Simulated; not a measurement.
YSi2 under changes of volume

One of the cells (19.201 Å³/atom); the others are scaled copies at fixed shape and fractional positions:

```
Y Si
1.0
     2.80695   -2.80575    0.00000
     2.80695    2.80575    0.00000
    -2.70330    0.00000    7.31417
Y Si
2 4
Direct
  0.37446 0.62554 0.25000
  0.62554 0.37446 0.75000
  0.79141 0.04300 0.08513
  0.20859 0.95700 0.91487
  0.95700 0.20859 0.41487
  0.04300 0.79141 0.58513
```

The cell comes from a database or a generator and needn't be the stable form of this composition.

* Program: an electronic-structure code
* Functional: PBE
* Potentials or basis: built-in PAW
* Cutoff: 420 eV (not typed: the program's choice for these potentials)
* k mesh: 7 × 7 × 4
* Occupations: fermi-dirac, width 0.05 eV
* Spin: no spin polarisation

| volume (Å³/atom) | energy over the lowest point (meV/atom) | pressure (GPa) | largest force (eV/Å) |
| --- | --- | --- | --- |
| 18.049 | 25.68 | 6.9 | 0.146 |
| 18.433 | 12.03 | 4.5 | 0.131 |
| 18.817 | 3.65 | 2.5 | 0.118 |
| 19.201 | 0.00 | 0.6 | 0.107 |
| 19.585 | ? | ? | ? |
| 19.969 | 4.96 | -2.6 | 0.092 |
| 20.353 | 12.72 | -3.9 | 0.089 |

What does the run at 19.585 Å³/atom give?

Energy over the lowest point 0.59 meV/atom; pressure -1.1 GPa; largest force 0.099 eV/Å.

Worked out: A Birch-Murnaghan fit of order 3 (a polynomial in V^(-2/3)) to the other rows has its minimum at 19.34 Å³/atom with B0 = V·E''(V) = 85 GPa and B' = 4.6 at fixed shape and positions, which overstates the stiffness. It gives 0.59 meV/atom at 19.585 Å³/atom, against the run's 0.59, and -dE/dV = -1.1 GPa, against -1.1.

Energies are extrapolated to zero smearing.

Cost: 7 timed runs behind this (PBE single point; inputs of 6 atoms) needed 3.9 to 5.1 s of wall time each (median 4.1 s), on 2 threads of Intel Xeon at 2.8 GHz (Skylake/Cascade Lake). Launch command: `dft run input.yaml --threads 2 --pin off --max-ram 5120MiB --backend cpu --events-out ev --progress --plain --runs-dir out`. The hosts were shared, so the times are rough. The program was a development build.
